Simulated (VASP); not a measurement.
# B2W (P1) in VASP: convergence with ENCUT

Aim: find how far ENCUT must go before the results for B2W settle, at r2SCAN. This setting moves, with any that are tied to it; all else stays.

Program: VASP 6.6.1. These are calculated values, not measurements. Logs are shortened: lines on timing, memory, paths and dates and some standing lists are left out, and cuts for length are marked.

## Step 1: The cell of the first run

The typed cell holds 3 atoms: a = 3.020 Å, b = 3.020 Å, c = 3.050 Å, α = 90.00°, β = 90.00°, γ = 120.00°.

The cell isn't the ideal one: atoms moved at random, drawn with an rms of 0.02 Å.

## Step 2: With ENCUT 200 eV

Contents of INCAR:

```
ALGO = Normal ; EDIFF = 1E-7
ENCUT = 200 ; ISIF = 2
ISMEAR = 0 ; LASPH = True
LCHARG = False ; LMIXTAU = True
LREAL = False ; LWAVE = False
METAGGA = R2SCAN ; NELM = 80
PREC = Accurate ; SIGMA = 0.02
```

Contents of KPOINTS:

```
k-points
0
Gamma
  7 7 7
```

Contents of POSCAR:

```
B2W
1.0
    3.0200000000      0.0000000000      0.0000000000
   -1.5100000000      2.6153967194      0.0000000000
    0.0000000000      0.0000000000      3.0500000000
W B
1 2
Direct
    0.0027890000      0.0048670000      0.0074810000
    0.6612510000      0.3347880000      0.4973500000
    0.3269560000      0.6611120000      0.5037300000
```

Potentials or basis: VASP PAW PBE potentials, release 64 (W_sv_GW, B_GW).

Launch:

```sh
$ cat potpaw_PBE.64/W_sv_GW/POTCAR potpaw_PBE.64/B_GW/POTCAR > POTCAR
$ mpirun -np 1 vasp_std > vasp.out
```

OUTCAR:

```text
EDIFF = 1E-7
   ENCUT = 200
   ISIF = 2
   ISMEAR = 0
   LASPH = True
   LREAL = False
   METAGGA = R2SCAN
   NELM = 80
   PREC = Accurate

 Found    172 irreducible k-points:

 Following reciprocal coordinates:
            Coordinates               Weight
  0.000000  0.000000  0.000000      1.000000
  0.142857 -0.000000  0.000000      2.000000
  0.000000  0.142857  0.000000      2.000000
 -0.142857  0.142857  0.000000      2.000000
  0.285714 -0.000000  0.000000      2.000000
  0.000000  0.285714  0.000000      2.000000
   k-points           NKPTS =    172   k-points in BZ     NKDIM =    172   number of bands    NBANDS=     14
   number of dos      NEDOS =    301   number of ions     NIONS =      3
   total plane-waves  NPLWV =   2744
   dimension x,y,z NGX =    14 NGY =   14 NGZ =   14
   dimension x,y,z NGXF=    28 NGYF=   28 NGZF=   28
   ions per type =               1   2
   NGX,Y,Z   is equivalent  to a cutoff of   7.71,  7.71,  7.63 a.u.
   NGXF,Y,Z  is equivalent  to a cutoff of  15.41, 15.41, 15.26 a.u.
 SYSTEM =  unknown system
   PREC   = accura    normal or accurate (medium, high low for compatibility)
   ISTART =      0    job   : 0-new  1-cont  2-samecut
   ICHARG =      2    charge: 1-file 2-atom 10-const
   ISPIN  =      1    spin polarized calculation?
   LNONCOLLINEAR =      F non collinear calculations
   LSORBIT =      F    spin-orbit coupling
   LASPH  =      T    aspherical Exc in radial PAW
   ENCUT  =  200.0 eV  14.70 Ry    3.83 a.u.   3.48  3.48  3.52*2*pi/ulx,y,z
   NELM   =     80;   NELMIN=  2; NELMDL= -5     # of ELM steps
   EDIFF  = 0.1E-06   stopping-criterion for ELM
   LREAL  =      F    real-space projection
   EDIFFG = 0.1E-05   stopping-criterion for IOM
   NSW    =      0    number of steps for IOM
   IBRION =     -1    ionic relax: 0-MD 1-quasi-New 2-CG
[... 48 lines left out ...]
 cond. band min:      14.7311995709   @ k =   0.1429  -0.1429   0.4286
 fundamental gap:      0.0092174846
 Fermi energy:        14.7247042757

 k-point     1 :       0.0000    0.0000    0.0000
  band No.  band energies     occupation
      1     -63.7491      2.00000
      2     -25.4762      2.00000
      3     -25.4737      2.00000
      4     -25.4352      2.00000
      5      -3.1612      2.00000
      6       8.2048      2.00000
      7       8.2282      2.00000
      8       8.3528      2.00000
      9      10.8021      2.00000
     10      15.1358      0.00000
     11      15.1827      0.00000
     12      17.9687      0.00000
     13      18.0385      0.00000
     14      18.2717      0.00000
[... 71 lines left out ...]
      1     -63.8943      2.00000
      2     -26.2482      2.00000
      3     -26.1621      2.00000
      4     -26.0921      2.00000
      5      -1.2782      2.00000
      6       5.1882      2.00000
      7       8.5204      2.00000
      8       8.7700      2.00000
      9       8.8301      2.00000
     10      14.3333      2.00000
     11      14.8120      0.00000
     12      15.6284      0.00000
     13      17.1964      0.00000
     14      21.1002      0.00000

 [... further k-points ...]

------------------------ aborting loop because EDIFF is reached ----------------------------------------

  FORCE on cell =-STRESS in cart. coord.  units (eV):
  Direction    XX          YY          ZZ          XY          YZ          ZX
  --------------------------------------------------------------------------------------
  -------------------------------------------------------------------------------------
  Total      -52.7446817    -52.7531626    -51.7213093      0.0101696      0.0327752      0.0321579
  in kB    -3507.8813978  -3508.4454360  -3439.8201475      0.6763464      2.1797775      2.1387202
  external PRESSURE =   -3485.3823271 kB  Pullay stress =       0.0000000 kB

 VOLUME and BASIS-vectors are now :
 -----------------------------------------------------------------------------
  energy-cutoff  :      200.00
  volume of cell :       24.09
      direct lattice vectors                 reciprocal lattice vectors
     3.020000000  0.000000000  0.000000000     0.331125828  0.191175586  0.000000000
    -1.510000000  2.615396719  0.000000000     0.000000000  0.382351172  0.000000000
     0.000000000  0.000000000  3.050000000     0.000000000  0.000000000  0.327868852

 POSITION                                       TOTAL-FORCE (eV/Angst)
 -----------------------------------------------------------------------------------
      0.00107      0.01273      0.02282        -0.098821     -0.092066     -0.337901
      1.49145      0.87560      1.51692         0.194829     -0.320855      0.291470
     -0.01087      1.72907      1.53638        -0.096009      0.412921      0.046431
 -----------------------------------------------------------------------------------
    total drift:                                0.000591      0.002291      0.004055

  FREE ENERGIE OF THE ION-ELECTRON SYSTEM (eV)
  ---------------------------------------------------
  free  energy   TOTEN  =       -64.1888519856 eV

  energy  without entropy=      -64.1886634177  energy(sigma->0) =      -64.18875770
```

Run time: 22 s. Hardware: 1 thread of Intel Xeon 6975P-C (Granite Rapids), shared host; peak memory 0.13 GiB.

Results:

```yaml
Free_energy: -64.1889 eV
Largest_force: 0.475 eV/Å
Band_gap_on_the_k_mesh: none (metal or under the smearing width)
```

## Step 3: With ENCUT 250 eV

INCAR, as its differences from that of step 2:

```diff
@@ -1,3 +1,3 @@
 ALGO = Normal ; EDIFF = 1E-7
-ENCUT = 200 ; ISIF = 2
+ENCUT = 250 ; ISIF = 2
 ISMEAR = 0 ; LASPH = True
```

KPOINTS is that of step 2.

POSCAR is that of step 2.

Potentials or basis: VASP PAW PBE potentials, release 64 (W_sv_GW, B_GW).

Launch:

```sh
$ cat potpaw_PBE.64/W_sv_GW/POTCAR potpaw_PBE.64/B_GW/POTCAR > POTCAR
$ mpirun -np 1 vasp_std > vasp.out
```

Run time: 29 s. Hardware: 1 thread of Intel Xeon 6975P-C (Granite Rapids), shared host; peak memory 0.14 GiB.

What came out:

| Property | Result |
| --- | --- |
| Free energy | -67.2499 eV |
| Largest force | 0.475 eV/Å |
| Band gap on the k mesh | none (metal or under the smearing width) |

## Step 4: With ENCUT 300 eV

INCAR, as its differences from that of step 3:

```diff
@@ -1,3 +1,3 @@
 ALGO = Normal ; EDIFF = 1E-7
-ENCUT = 250 ; ISIF = 2
+ENCUT = 300 ; ISIF = 2
 ISMEAR = 0 ; LASPH = True
```

KPOINTS is that of step 3.

POSCAR is that of step 3.

Launch:

```sh
$ cat potpaw_PBE.64/W_sv_GW/POTCAR potpaw_PBE.64/B_GW/POTCAR > POTCAR
$ mpirun -np 1 vasp_std > vasp.out
```

It took 60 s on 1 thread of Intel Xeon 6975P-C (Granite Rapids), shared host; peak memory 0.15 GiB.

Results:

```
Free energy            : -67.8578 eV
Largest force          : 0.540 eV/Å
Band gap on the k mesh : none (metal or under the smearing width)
```

## Step 5: With ENCUT 350 eV

INCAR, as its differences from that of step 4:

```diff
@@ -1,3 +1,3 @@
 ALGO = Normal ; EDIFF = 1E-7
-ENCUT = 300 ; ISIF = 2
+ENCUT = 350 ; ISIF = 2
 ISMEAR = 0 ; LASPH = True
```

KPOINTS is that of step 4.

POSCAR is that of step 4.

Launch:

```sh
$ cat potpaw_PBE.64/W_sv_GW/POTCAR potpaw_PBE.64/B_GW/POTCAR > POTCAR
$ mpirun -np 1 vasp_std > vasp.out
```

Wall time 67 s (1 thread of Intel Xeon 6975P-C (Granite Rapids), shared host); peak memory 0.16 GiB.

Results:

```
Free energy            : -68.0087 eV
Largest force          : 0.529 eV/Å
Band gap on the k mesh : none (metal or under the smearing width)
```

## Step 6: With ENCUT 400 eV

INCAR, as its differences from that of step 5:

```diff
@@ -1,3 +1,3 @@
 ALGO = Normal ; EDIFF = 1E-7
-ENCUT = 350 ; ISIF = 2
+ENCUT = 400 ; ISIF = 2
 ISMEAR = 0 ; LASPH = True
```

KPOINTS is that of step 5.

POSCAR is that of step 5.

Potentials or basis: VASP PAW PBE potentials, release 64 (W_sv_GW, B_GW).

Launch:

```sh
$ cat potpaw_PBE.64/W_sv_GW/POTCAR potpaw_PBE.64/B_GW/POTCAR > POTCAR
$ mpirun -np 1 vasp_std > vasp.out
```

It took 71 s on 1 thread of Intel Xeon 6975P-C (Granite Rapids), shared host; peak memory 0.16 GiB.

Results:

```
Free energy            : -68.0517 eV
Pressure               : 31.4 GPa
Largest force          : 0.530 eV/Å
Band gap on the k mesh : none (metal or under the smearing width)
```

## Step 7: With ENCUT 450 eV

INCAR, as its differences from that of step 6:

```diff
@@ -1,3 +1,3 @@
 ALGO = Normal ; EDIFF = 1E-7
-ENCUT = 400 ; ISIF = 2
+ENCUT = 450 ; ISIF = 2
 ISMEAR = 0 ; LASPH = True
```

KPOINTS is that of step 6.

POSCAR is that of step 6.

Launch:

```sh
$ cat potpaw_PBE.64/W_sv_GW/POTCAR potpaw_PBE.64/B_GW/POTCAR > POTCAR
$ mpirun -np 1 vasp_std > vasp.out
```

Run time: 71 s. Hardware: 1 thread of Intel Xeon 6975P-C (Granite Rapids), shared host; peak memory 0.19 GiB.

Results:

```
Free energy            : -68.0581 eV
Pressure               : 31.3 GPa
Largest force          : 0.528 eV/Å
Band gap on the k mesh : none (metal or under the smearing width)
```

## Step 8: With ENCUT 500 eV

INCAR, as its differences from that of step 7:

```diff
@@ -1,3 +1,3 @@
 ALGO = Normal ; EDIFF = 1E-7
-ENCUT = 450 ; ISIF = 2
+ENCUT = 500 ; ISIF = 2
 ISMEAR = 0 ; LASPH = True
```

KPOINTS is that of step 7.

POSCAR is that of step 7.

Launch:

```sh
$ cat potpaw_PBE.64/W_sv_GW/POTCAR potpaw_PBE.64/B_GW/POTCAR > POTCAR
$ mpirun -np 1 vasp_std > vasp.out
```

Wall time 80 s (1 thread of Intel Xeon 6975P-C (Granite Rapids), shared host); peak memory 0.2 GiB.

What came out:

* Free energy: -68.0609 eV
* Pressure: 31.1 GPa
* Largest force: 0.528 eV/Å
* Band gap on the k mesh: none (metal or under the smearing width)

## Step 9: With ENCUT 600 eV

INCAR, as its differences from that of step 8:

```diff
@@ -1,3 +1,3 @@
 ALGO = Normal ; EDIFF = 1E-7
-ENCUT = 500 ; ISIF = 2
+ENCUT = 600 ; ISIF = 2
 ISMEAR = 0 ; LASPH = True
```

KPOINTS is that of step 8.

POSCAR is that of step 8.

Potentials or basis: VASP PAW PBE potentials, release 64 (W_sv_GW, B_GW).

Launch:

```sh
$ cat potpaw_PBE.64/W_sv_GW/POTCAR potpaw_PBE.64/B_GW/POTCAR > POTCAR
$ mpirun -np 1 vasp_std > vasp.out
```

Run time: 83 s. Hardware: 1 thread of Intel Xeon 6975P-C (Granite Rapids), shared host; peak memory 0.22 GiB.

Results:

```yaml
Free_energy: -68.0680 eV
Pressure: 31.8 GPa
Largest_force: 0.527 eV/Å
Band_gap_on_the_k_mesh: none (metal or under the smearing width)
```

## Step 10: With ENCUT 800 eV

INCAR, as its differences from that of step 9:

```diff
@@ -1,3 +1,3 @@
 ALGO = Normal ; EDIFF = 1E-7
-ENCUT = 600 ; ISIF = 2
+ENCUT = 800 ; ISIF = 2
 ISMEAR = 0 ; LASPH = True
```

KPOINTS is that of step 9.

POSCAR is that of step 9.

Launch:

```sh
$ cat potpaw_PBE.64/W_sv_GW/POTCAR potpaw_PBE.64/B_GW/POTCAR > POTCAR
$ mpirun -np 1 vasp_std > vasp.out
```

It took 3.4 min on 1 thread of Intel Xeon 6975P-C (Granite Rapids), shared host; peak memory 0.27 GiB.

It converged, with:

- Free energy: -68.0701 eV
- Pressure: 32.2 GPa
- Largest force: 0.527 eV/Å
- Band gap on the k mesh: none (metal or under the smearing width)

## Step 11: Result

| ENCUT | energy less the tightest run, at zero smearing (meV/atom) | largest force (eV/Å) | SCF cycles | CPU time (s) | peak memory (GiB) |
| --- | --- | --- | --- | --- | --- |
| 200 eV | 1293.77 | 0.475 | 19 | 21 | 0.13 |
| 250 eV | 273.41 | 0.475 | 20 | 28 | 0.14 |
| 300 eV | 70.77 | 0.540 | 18 | 59 | 0.15 |
| 350 eV | 20.49 | 0.529 | 18 | 66 | 0.16 |
| 400 eV | 6.14 | 0.530 | 17 | 70 | 0.16 |
| 450 eV | 4.00 | 0.528 | 17 | 70 | 0.19 |
| 500 eV | 3.08 | 0.528 | 18 | 79 | 0.2 |
| 600 eV | 0.72 | 0.527 | 19 | 82 | 0.22 |
| 800 eV | 0.00 | 0.527 | 19 | 200 | 0.27 |

Against the tightest run, the energy stays within 1 meV/atom from 600 eV on; the largest force stays within 0.005 eV/Å from 350 eV on. The tightest run that finished is the yardstick and may itself not be fully converged.

Caveats: the PAW data sets were made with another functional, which shifts forces and pressure a little.
